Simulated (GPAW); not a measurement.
HfS2:

```
Hf S
1.0
     3.63966    0.00000    0.00000
    -1.81983    3.15204    0.00000
     0.00000    0.00000    6.05556
Hf S
1 2
Direct
  0.00000 0.00000 0.00000
  0.33333 0.66667 0.23605
  0.66667 0.33333 0.76395
```

The cell is a database's computed one.

Base run:

- Program: GPAW 26.7.0
- Functional: OLYP
- Potentials or basis: PAW data sets generated in the run's folder for this functional
- Cutoff: 600 eV
- Basis: pw
- k mesh: 6 × 6 × 3
- Occupations: fermi-dirac, width 0.05 eV
- Spin: spin-orbit coupling, no magnetisation

Its results: band gap on the k mesh 1.32 eV, indirect (least direct gap 2.03 eV); pressure 3.3 GPa; largest force 0.021 eV/Å.

Problem. The run is repeated on the same cell with these changes: functional from OLYP to PBEint; band points from 80 to 100. What comes out?

Solution. Band gap on the k mesh 1.12 eV, indirect (least direct gap 1.86 eV); pressure 0.0 GPa; largest force 0.080 eV/Å.

Caveats: spin-orbit coupling was added after a scalar SCF, so levels and gaps hold it while energy, forces, pressure and moments don't; this program's spin-orbit splittings come out too wide for heavy elements; this functional lacks dispersion, which binds the layers, so the pressure and a relaxed spacing across them are unreliable (some runs).

A k mesh can miss the band edges.

Wall time of the runs with 3 atoms in the input: OLYP band structure, 57 s on one thread of AMD EPYC 9R14 (Zen 4); PBEint band structure, 90 s on one thread of Intel Xeon Platinum 8375C (Ice Lake). The times give a sense of scale, and aren't a controlled comparison. The hosts were shared with other jobs, which can slow a run.
